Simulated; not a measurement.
Relaxing CrB₂

The computed numbers are results of r²SCAN, scalar-relativistic (collinear spin) in a plane-wave PAW code at 500 eV, Γ-centred 14×7×12 mesh, 0.05 eV Gaussian smearing; PAW files: the program's generated set soft_2.

The chain of runs began from a cell as deposited in COD, expanded in volume.

The first cell:

```
Cr B
1.0
     2.97987    0.00000    0.00000
    -1.48993    2.58064    0.00000
     0.00000    0.00000    3.08020
Cr B
1 2
Cartesian
  0.0000 0.0000 0.0000
  0.0000 1.7204 1.5401
  1.4899 0.8602 1.5401
```

Starting moments (μB, in the order of the atoms): 2.0, 0.0, 0.0.

The first steps of the search for zero pressure:

| run | level | k-mesh | kind | V (Å³/atom) | P (GPa) | gap on the mesh (eV) | largest moment (μB) |
| --- | --- | --- | --- | --- | --- | --- | --- |
| 1 | PBE, 420 eV | 8×8×6 | cell and atoms relaxed | 7.65 | 0.1 | metal | 1.02 |
| 2 | r²SCAN | 14×14×12 | shape and atoms relaxed, volume fixed | 7.65 | 6.2 | metal | 1.94 |

Task: At which volume does r²SCAN reach zero pressure?

Result: 7.82 Å³/atom, about 1.0 % under the start.

The steps that followed:

| run | level | k-mesh | kind | V (Å³/atom) | P (GPa) | E − E(final) (meV/atom) | gap on the mesh (eV) | largest moment (μB) |
| --- | --- | --- | --- | --- | --- | --- | --- | --- |
| 3 | r²SCAN | 14×14×12 | shape and atoms relaxed, volume fixed | 7.97 | -3.8 | 10.3 | metal | 2.04 |
| 4 | r²SCAN | 14×14×12 | shape and atoms relaxed, volume fixed | 7.84 | -0.1 | 8.8 | metal | 1.99 |
| 5 | r²SCAN | 14×7×12 | shape and atoms relaxed, volume fixed, new magnetic order | 7.84 | -0.5 | 0.0 | metal | 1.92 |
| 6 | r²SCAN | 14×7×12 | shape and atoms relaxed, volume fixed, new magnetic order | 7.81 | 0.4 | 0.0 | metal | 1.90 |
| 7 | r²SCAN | 14×7×12 | shape and atoms relaxed, volume fixed, new magnetic order | 7.82 | 0.0 | 0.0 | metal | 1.91 |

Cell and atoms are those of this level's equilibrium.

The final structure (symmetry read at 0.01 Å). Symmetry: Cmmm, No. 65, orthorhombic system. The conventional cell has a = 2.981 Å, b = 5.109 Å, c = 3.081 Å, α = 90.00°, β = 90.00°, γ = 90.00°. Cr (site symmetry mmm) has 12 B at 2.30 to 2.31 Å as nearest neighbours. B (site symmetry m2m) is surrounded by 3 B at 1.70 to 1.72 Å. (Neighbours are counted to 15 % beyond the shortest distance.)

Among 6 magnetic starts the lowest energy, to 0.5 meV/atom, came from: antiferromagnetic, doubled cell, propagation vector (0, 1/2, 0). The next state (ferromagnetic) lies 6.2 meV/atom higher. At the final geometry the gap, band path included, is zero (metallic) and the site spin moments are Cr 1.91, -1.91 μB. The equation of state gives B0 = 220 GPa and B0′ = 4.6. Against the elements' standard states, run alike and uncorrected, the formation energy is -0.35 eV/atom. The runs in the table took roughly 22 core-minutes.

The moments change along the equation of state, so B0 holds a magnetic softening and is less sure. The run wasn't fully tested for a lower electronic state. Site moments are of spin, integrated over atomic spheres.
